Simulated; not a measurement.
SCF log, ThCo5

ThCo5 is taken as a measured crystal structure (space group P6/mmm), 6 atoms in the cell. Source: COD entry 1524305; it may be a high-temperature, high-pressure or metastable form.

Computed with DFT, PBE, PAW, plane waves, scalar-relativistic.

The input:

```yaml
crystal:
  lattice:
    - [4.99899957, 0.0, 0.0]
    - [-2.49949978, 4.32926062, 0.0]
    - [0.0, 0.0, 4.0015]
  atoms:
    - { symbol: Co, position: [0.5, 0.0, 0.5] }
    - { symbol: Co, position: [0.5, 0.5, 0.5] }
    - { symbol: Co, position: [0.0, 0.5, 0.5], spin: 3.0 }
    - { symbol: Co, position: [0.33333333, 0.66666667, 0.0] }
    - { symbol: Co, position: [0.66666667, 0.33333333, 0.0] }
    - { symbol: Th, position: [0.0, 0.0, 0.0] }
magnetization:
  spin_polarized: true
hamiltonian:
  xc: pbe
  pseudopotentials: { kind: paw }
basis:
  ecutwfc: 420
kpoints:
  mp_grid: { grid: [6, 6, 6] }
scf:
  occupations: { method: fermi_dirac, width: 0.05 }
  lower_state_search: "off"
output:
  forces: true
  stress: true
  write_density: true
  write_potential: true
  elf: true
  volumetric_format: npy
```

The run was started with:
```sh
dft run input.yaml --threads 2 --pin off --max-ram 5120MiB --backend cpu --events-out ev --progress --plain --runs-dir out
```

What the program printed (shortened):

```
Pseudopotentials: kind: paw
Pseudopotential: Co, paw, valence charge 17, recommended cutoff 420 eV (normal), Co.paw
Pseudopotential: Th, paw, valence charge 12, recommended cutoff 420 eV (normal), Th.paw
Functional definition: PBE
Crystal: 6 atoms, lattice volume = 86.600 Å³
Basis set: ecut = 420 eV, 1687 PW (Γ), exchange–correlation on 72×72×54 points (8 copies of the dense FFT grid, shifted against one another)
Bands: 60, of which v1, the nominal top of the filled ones, is band 49 counted from 1 (48 counted from 0)
Symmetry: 8 space group operations
Space group: Cmmm (ITA 65), of the structure as read, at distance tolerance 4.4e-5 Å
Magnetic group: BNS 65.481 (UNI 579), of the structure as read, at distance tolerance 4.4e-5 Å
k-points: 52 of 216
Non-local potential: Co, projectors of the file, l = 0: 3, l = 1: 2, l = 2: 3, l = 3: 1
Non-local potential: Th, projectors of the file, l = 0: 3, l = 1: 2, l = 2: 2, l = 3: 3
Initial density: superposition of atomic densities (chi_scale 0.1, normalization cell, long waves kept (reshape's long-wave potential 0.00 eV rms))
Starting moments: Σ|m| = 3 μB on 1 of 6 sites
Initial wavefunctions: pseudopotential atomic-orbital guess
Functional: x = pbe(κ = 0.804, μ = 0.2195149727645171), c = pbe(β = 0.06672455060314922)
SCF iter   1: F=—  HF=-38866.122771 eV  |F-HF|=—  |Δ(HF+E_count)|=         —  Δρ=9.27e-2 (↑9.18e-2 ↓9.27e-2)  dr2=2.75e1  dr2_m=6.77e-2  M=2.919 μB ∫|m|=3.375 μB  β_m=0.30  ethr=3.10e-3  ⟨swp⟩=5.1  Hψ=19077  notcnv=0  defer=20
preconditioner: auto → Kerker (q_TF=auto, 2.780 Å⁻¹)  [metal: Δε(μ)=0.013 eV  Ē_g=5.817 eV  σ=0.050 eV  W_gap=0.07  n_scr=26 (ndim 8)  ℏωp=29.6 eV  f_vac=0.000  D(μ)=6.11/eV (n_scr^D=70)]
spin=Collinear: Kerker preconditioning applied to the charge; magnetization (m = ρ↑ − ρ↓) channel mixes plain (no charge-response kernel on spin).
SCF iter   2: F=—  HF=-38868.677452 eV  |F-HF|=—  |Δ(HF+E_count)|=    2.55e0  Δρ=2.74e-1 (↑1.12e-1 ↓2.74e-1)  dr2=8.18e1  dr2_m=1.10e1  M=0.649 μB ∫|m|=0.879 μB  β_m=0.30  ethr=3.10e-3  ⟨swp⟩=3.0  Hψ=14283  notcnv=0  defer=264
SCF iter   3: F=—  HF=-38864.963707 eV  |F-HF|=—  |Δ(HF+E_count)|=    3.71e0  Δρ=6.85e-2 (↑6.42e-2 ↓6.85e-2)  dr2=9.08e0  dr2_m=1.29e0  M=2.171 μB ∫|m|=2.618 μB  β_m=0.30  ethr=3.10e-3  ⟨swp⟩=2.8  Hψ=12700  notcnv=0  defer=262
SCF iter   4: F=—  HF=-38864.847121 eV  |F-HF|=—  |Δ(HF+E_count)|=   1.17e-1  Δρ=6.04e-2 (↑6.04e-2 ↓3.69e-2)  dr2=6.64e0  dr2_m=4.72e-1  M=2.935 μB ∫|m|=3.383 μB  β_m=0.30  ethr=3.10e-3  ⟨swp⟩=2.0  Hψ=7889  notcnv=0  defer=265
SCF iter   5: F=—  HF=-38864.592281 eV  |F-HF|=—  |Δ(HF+E_count)|=   2.55e-1  Δρ=5.25e-2 (↑3.98e-2 ↓5.25e-2)  dr2=5.13e-1  dr2_m=1.63e0  M=2.573 μB ∫|m|=3.073 μB  β_m=0.30  ethr=3.10e-3  ⟨swp⟩=2.0  Hψ=6691  notcnv=0  defer=265
SCF iter   6: F=—  HF=-38864.653050 eV  |F-HF|=—  |Δ(HF+E_count)|=   6.08e-2  Δρ=5.90e-2 (↑3.42e-2 ↓5.90e-2)  dr2=8.47e-1  dr2_m=1.64e0  M=2.660 μB ∫|m|=3.157 μB  β_m=0.30  ethr=5.29e-4  ⟨swp⟩=2.7  Hψ=10612  notcnv=0  defer=265
SCF iter   7: F=—  HF=-38864.705767 eV  |F-HF|=—  |Δ(HF+E_count)|=   5.27e-2  Δρ=3.23e-2 (↑3.23e-2 ↓3.11e-2)  dr2=1.39e-1  dr2_m=7.62e-1  M=2.781 μB ∫|m|=3.318 μB  β_m=0.30  ethr=5.29e-4  ⟨swp⟩=2.0  Hψ=8017  notcnv=0  defer=265
Mixer restart at iter 7: flushing history
spin-set hold released at iteration 7 (the charge has settled, or the pull on large starting moments outlasts its swing): the magnetisation degrees of freedom join the quasi-Newton model from the next iteration; the mixer history was flushed
SCF iter   8: F=—  HF=-38864.796120 eV  |F-HF|=—  |Δ(HF+E_count)|=   9.04e-2  Δρ=4.97e-2 (↑3.04e-2 ↓4.97e-2)  dr2=1.53e0  dr2_m=9.54e-1  M=3.015 μB ∫|m|=3.542 μB  β_m=0.65  ethr=1.43e-4  ⟨swp⟩=2.0  Hψ=9242  notcnv=0  defer=259  recentre
SCF iter   9: F=—  HF=-38864.873935 eV  |F-HF|=—  |Δ(HF+E_count)|=   7.78e-2  Δρ=3.32e-2 (↑3.32e-2 ↓2.90e-2)  dr2=1.58e0  dr2_m=3.35e-1  M=3.029 μB ∫|m|=3.629 μB  β_m=0.39  ethr=1.43e-4  ⟨swp⟩=2.0  Hψ=9575  notcnv=0  defer=259
[... 10 iterations left out ...]
SCF iter  20: F=—  HF=-38865.262833 eV  |F-HF|=—  |Δ(HF+E_count)|=   4.46e-4  Δρ=1.73e-3 (↑5.46e-4 ↓1.73e-3)  dr2=2.35e-3  dr2_m=6.15e-4  M=6.247 μB ∫|m|=7.903 μB  β_m=0.53  ethr=1.09e-6  ⟨swp⟩=2.0  Hψ=9516  notcnv=0  defer=226
SCF iter  21: F=—  HF=-38865.262786 eV  |F-HF|=—  |Δ(HF+E_count)|=   4.72e-5  Δρ=5.65e-4 (↑1.80e-4 ↓5.65e-4)  dr2=1.40e-4  dr2_m=9.51e-5  M=6.245 μB ∫|m|=7.898 μB  β_m=0.77  ethr=1.09e-6  ⟨swp⟩=1.9  Hψ=7335  notcnv=0  defer=226
SCF iter  22: F=—  HF=-38865.262816 eV  |F-HF|=—  |Δ(HF+E_count)|=   3.05e-5  Δρ=3.81e-4 (↑8.28e-5 ↓3.81e-4)  dr2=1.65e-4  dr2_m=1.85e-5  M=6.241 μB ∫|m|=7.898 μB  β_m=0.80  ethr=1.45e-7  ⟨swp⟩=2.0  Hψ=7606  notcnv=0  defer=226
SCF iter  23: F=—  HF=-38865.262814 eV  |F-HF|=—  |Δ(HF+E_count)|=   2.05e-6  Δρ=1.77e-4 (↑9.89e-5 ↓1.77e-4)  dr2=4.65e-5  dr2_m=1.69e-6  M=6.240 μB ∫|m|=7.897 μB  β_m=0.60  ethr=1.45e-7  ⟨swp⟩=1.2  Hψ=6061  notcnv=0  defer=226
SCF iter  24: F=—  HF=-38865.262813 eV  |F-HF|=—  |Δ(HF+E_count)|=   1.74e-6  Δρ=7.78e-5 (↑1.84e-5 ↓7.78e-5)  dr2=6.90e-6  dr2_m=8.71e-7  M=6.241 μB ∫|m|=7.898 μB  β_m=0.79  ethr=4.79e-8  ⟨swp⟩=2.1  Hψ=7551  notcnv=0  defer=226
SCF iter  25: F=—  HF=-38865.262813 eV  |F-HF|=—  |Δ(HF+E_count)|=   1.91e-7  Δρ=7.11e-5 (↑1.74e-5 ↓7.11e-5)  dr2=5.49e-6  dr2_m=6.10e-7  M=6.242 μB ∫|m|=7.898 μB  β_m=0.71  ethr=7.11e-9  ⟨swp⟩=1.7  Hψ=6510  notcnv=0  defer=226
SCF iter  26: F=—  HF=-38865.262813 eV  |F-HF|=—  |Δ(HF+E_count)|=   7.03e-8  Δρ=3.46e-5 (↑1.14e-5 ↓3.46e-5)  dr2=1.45e-6  dr2_m=1.29e-7  M=6.242 μB ∫|m|=7.898 μB  β_m=0.74  ethr=5.66e-9  ⟨swp⟩=1.0  Hψ=6012  notcnv=0  defer=226
SCF iter  27: F=—  HF=-38865.262813 eV  |F-HF|=—  |Δ(HF+E_count)|=   2.69e-8  Δρ=1.72e-5 (↑5.22e-6 ↓1.72e-5)  dr2=3.60e-7  dr2_m=3.15e-8  M=6.241 μB ∫|m|=7.898 μB  β_m=0.65  ethr=1.49e-9  ⟨swp⟩=1.0  Hψ=6012  notcnv=0  defer=226
SCF iter  28: F=—  HF=-38865.262813 eV  |F-HF|=—  |Δ(HF+E_count)|=   7.09e-9  Δρ=9.60e-6 (↑2.09e-6 ↓9.60e-6)  dr2=1.00e-7  dr2_m=1.17e-8  M=6.241 μB ∫|m|=7.898 μB  β_m=0.79  ethr=3.71e-10  ⟨swp⟩=1.5  Hψ=6130  notcnv=0  defer=226
SCF iter  29: F=-38865.262813 eV  HF=-38865.262813 eV  |F-HF|=5.97e-10  |Δ(HF+E_count)|=   1.40e-9  Δρ=1.10e-6 (↑5.55e-7 ↓1.10e-6)  dr2=9.43e-10  dr2_m=2.64e-10  M=6.241 μB ∫|m|=7.898 μB  ethr=1.03e-10  ⟨swp⟩=12.4  Hψ=35399  notcnv=0
SCF 1 converged in 29 iterations: F = -38865.262813 eV  dr2 = 9.43e-10
  greatest PAW one-centre occupation: 1.001 electrons in one spin orbital (limit 2), on the Co atom at site 4 (counted from 0), in its partial waves of l = 1
SCF converged after 29 iterations
Magnetization: 6.2414 μB (51.6207 up, 45.3793 down)
Absolute magnetization: 7.8989 μB (∫|ρ↑−ρ↓|, with the PAW one-centre terms)
Spin contamination: 0.3013 ħ² per cell (⟨S²⟩ above its minimum at these occupations)
Per-site moments (μB) at R_I (Å): [(1.4572, 1.0175), (1.4572, 1.0175), (1.4572, 1.0175), (1.3391, 1.0175), (1.3391, 1.0175), (-0.2101, 1.1905)]
Free energy (F): -38865.262813 eV
Harris-Foulkes:  -38865.262813 eV  (|F-HF|=5.97e-10)
Internal energy: -38865.185731 eV  (E = F + TS)
E sigma→0 (E₀):  -38865.224272 eV
Entropy (-TS):   -0.077081 eV (-12.847 meV/atom)
Fermi energy:    17.367926 eV
--- Per-component energies (eV) ---
  E_band       = -1297.671431
  E_kinetic    = 2498.773830
  E_local      = -17685.107191  (includes V_loc(G=0)·N_el)
  E_nonlocal   = 2430.855264
  E_hartree    = 7578.851878
  E_xc         = -1183.795771
  E_vxc        = -1203.262652  (∫ρ·V_xc dr)
  E_paw        = -19627.835128  (= ΣΔE_a)
  E_vpaw       = -2496.637183  (= ΣTr[D̂ρ^β])
  E_aug_tail   = 0.000362  (compensation charges beyond the density's cutoff)
  E_ewald      = -12876.928975
  E_smearing   = -0.077081  (= −TS)
  E_closure    = -0.000000  (closes the sum)
  Σ components = -38865.262813   (vs F -38865.262813, Δ=0.00e0)
--- Forces (eV/Å), atoms counted from 1 ---
  atom   1  Co     0.00000000    -0.00000000     0.00000000
  atom   2  Co    -0.00000000     0.00000000     0.00000000
  atom   3  Co     0.00000000     0.00000000     0.00000000
  atom   4  Co     0.00000368     0.00000213     0.00000000
  atom   5  Co    -0.00000368    -0.00000213     0.00000000
  atom   6  Th    -0.00000000     0.00000000     0.00000000
  max |Σ_I F_I| component: 8.09e-30 eV/Å
--- Stress (GPa, compression-positive) ---
       -3.084624      -0.000029       0.000000
       -0.000029      -3.084591       0.000000
        0.000000       0.000000      -1.654439
  P = ⅓ Tr σ = -2.6079 GPa (-26.079 kbar)
--- Band table (eV; the first three rows and the last of 104) ---
k-point 0 ↑: bands = ["-78.4347", "-78.4053", "-78.4053", "-78.2773", "-78.2768", "-41.9170", "-41.8431", "-41.7592", "-41.7592", "-41.7317", "-41.6400", "-41.6400", "-41.5890", "-41.5890", "-41.5551", "-41.5326", "-41.4774", "-41.4774", "-41.4478", "-41.4478", "-21.3368", "0.5126", "0.5126", "0.8633", "9.6174", "12.6192", "13.4695", "13.4695", "13.5256", "13.6082", "13.6082", "13.8902", "14.0643", "14.0643", "14.4080", "14.7845", "14.7845", "15.5433", "15.5504", "15.5504", "15.6226", "15.6226", "15.8497", "15.8497", "15.8823", "16.1775", "16.1775", "16.9718", "17.0089", [...]
k-point 1 ↑: bands = ["-78.4337", "-78.4053", "-78.4053", "-78.2778", "-78.2773", "-41.9336", "-41.8254", "-41.7575", "-41.7575", "-41.7149", "-41.6499", "-41.6499", "-41.5890", "-41.5890", "-41.5734", "-41.5326", "-41.4675", "-41.4675", "-41.4496", "-41.4496", "-21.3318", "0.5235", "0.5235", "0.7096", "9.9634", "12.6734", "13.3877", "13.4142", "13.4142", "13.7371", "13.7371", "13.7951", "14.1448", "14.1448", "14.9174", "14.9174", "15.0934", "15.3465", "15.3465", "15.4275", "15.8499", "15.8499", "15.8579", "15.8897", "15.8897", "16.1944", "16.1944", "16.6956", "16.6956", [...]
k-point 2 ↑: bands = ["-78.4318", "-78.4053", "-78.4053", "-78.2798", "-78.2773", "-41.9609", "-41.7784", "-41.7539", "-41.7539", "-41.6873", "-41.6670", "-41.6670", "-41.6214", "-41.5890", "-41.5890", "-41.5326", "-41.4533", "-41.4533", "-41.4503", "-41.4503", "-21.3219", "0.4226", "0.5455", "0.5455", "10.8763", "12.6698", "12.9521", "13.3099", "13.3099", "14.1182", "14.1182", "14.2846", "14.3785", "14.3785", "15.0594", "15.0594", "15.1511", "15.1515", "15.1516", "15.7602", "15.8103", "15.8882", "15.8882", "15.9078", "15.9570", "15.9570", "16.2252", "16.2252", "16.3753", [...]
k-point 51 ↓: bands = ["-76.6760", "-76.6748", "-76.6710", "-76.6622", "-76.6533", "-40.1555", "-40.0936", "-40.0649", "-40.0495", "-40.0291", "-39.9672", "-39.9519", "-39.9480", "-39.9415", "-39.9232", "-39.9225", "-39.9193", "-39.9050", "-39.8887", "-39.8722", "-21.4338", "0.1414", "0.2641", "0.3714", "12.3382", "13.1812", "13.7715", "14.2283", "14.3689", "14.4599", "15.1068", "15.2020", "15.5009", "15.5557", "15.6590", "15.7454", "15.7454", "15.8035", "15.9974", "16.1105", "16.4121", "16.6825", "17.0221", "17.3176", "17.3461", "17.4662", "17.5115", "17.6131", "17.8284", [...]
```

Among 13 converged runs of this cell from various starts and settings, this end is the lowest found. Sign patterns typed on Co1 Co2 Co3 Co4 Co5: +++++, +++--, 00+00; other orders that fit weren't typed.

The log names the space group Cmmm, not the crystal's P6/mmm, as the starting moments make like atoms unequal.

The run took 93 s on 2 threads of Arm Neoverse N1, on a shared host, peak memory 0.7 GiB.
